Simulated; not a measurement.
**SnAs: properties at the relaxed cell**

The task here is to estimate one member of a computed series from the others.

The COD entry's cell or inner coordinates are ideal or old and differ from later refinements, so a difference from it is no clean test against experiment.

Computed with an electronic-structure code (DFT PBE, scalar-relativistic, plane waves, PAW, unless a step's input says otherwise).

1 further run of the same task is left out (set aside as unsound or not needed).

**The structure to begin with**

The structure is cubic, space group Fm-3m (No. 225). Conventional cell: a = 5.802 Å, b = 5.802 Å, c = 5.802 Å, α = 90.00°, β = 90.00°, γ = 90.00°. Sn (site symmetry m-3m) has 6 As at 2.90 Å as nearest neighbours. As (site symmetry m-3m) is surrounded by 6 Sn at 2.90 Å.

Structure file:

```
CELL_PARAMETERS angstrom
0.00000 2.90124 2.90124
2.90124 0.00000 2.90124
2.90124 2.90124 0.00000
ATOMIC_POSITIONS crystal
Sn 0.00000 0.00000 0.00000
As 0.50000 0.50000 0.50000
```

It is the result of an earlier relaxation at this level (volume 24.42 Å³/atom; gap on the mesh: none (metal)).

The first run:

File input.yaml:

```yaml
crystal:
  lattice:
    - [0.0, 2.9012385317, 2.9012385317]
    - [2.9012385317, 0.0, 2.9012385317]
    - [2.9012385317, 2.9012385317, 0.0]
  atoms:
    - { symbol: Sn, position: [0.0, 0.0, 0.0] }
    - { symbol: As, position: [0.5, 0.5, 0.5] }
basis:
  ecutwfc: 420
kpoints:
  mp_grid: { grid: [12, 12, 12] }
  band_path:
    path:
      - [[0.0, 0.0, 0.0], [0.5, 0.0, 0.5], [0.625, 0.25, 0.625]]
      - [[0.375, 0.375, 0.75], [0.0, 0.0, 0.0], [0.5, 0.5, 0.5], [0.5, 0.25, 0.75], [0.5, 0.0, 0.5]]
    npoints: 14
hamiltonian:
  xc: pbe
scf:
  occupations: { method: gaussian, width: 0.1 }
  n_extra_bands: 6
output:
  forces: true
  stress: true
  eigenvalues: true
  populations: true
  dos: { projected: true, de: 0.02, nscf_kmesh: { grid: [18, 18, 18] } }
  bader: true
```

Command:

```console
dft run input.yaml --threads 1 --pin off --max-ram 2560MiB --backend cpu --events-out ev --progress --plain --runs-dir out
```

Steps of the session up to this table: Bands, states and charges; Back to the database's cell; The cell scaled to 0.97 of its volume; The cell scaled to 1.03 of its volume; The cell scaled to 0.94 of its volume; The cell scaled to 1.06 of its volume; Point at V/V0 = 0.91; Volume × 1.10; Point at V/V0 = 0.88.

One table of the session follows, with a row left open; its other results are not shown here.

It belongs to the step «Fit of the equation of state». 

```
volume (Å³/atom)  energy above the lowest point (meV/atom)  pressure (GPa)
          21.490                                      89.8           11.07
          22.222                                      47.5            7.55
          22.955                                      19.9            4.60
          23.688                                       4.7            2.12
          24.420                                       0.0            0.05
          25.153                                       3.9           -1.70
          25.885                                         ?               ?
          26.862                                      39.6           -4.79
```

Q: Estimate the row for volume (Å³/atom) = 25.885 from the others.

Worked estimate for «energy above the lowest point (meV/atom)». A straight line through the neighbours (25.153, 3.9) and (26.862, 39.6) gives 3.9 + (39.6 − 3.9) × (25.885 − 25.153) / (26.862 − 25.153) = 19.2; a parabola fitted to 3 rows on both sides gives 14.6.

As computed: energy above the lowest point (meV/atom): 15.2; pressure (GPa): -3.17. In «energy above the lowest point (meV/atom)» the line misses by +4.0 and the parabola by -0.6.

Wall times with 2 atoms in the input, where recorded: PBE single point (9 runs), 2.6 to 19 s each; PBE cell relaxation, 22 s. They ran on one thread of Arm Neoverse V1 or Intel Xeon Platinum 8488C (Sapphire Rapids). This isn't a like-for-like benchmark. The hosts were shared with other jobs. The program was a development build.
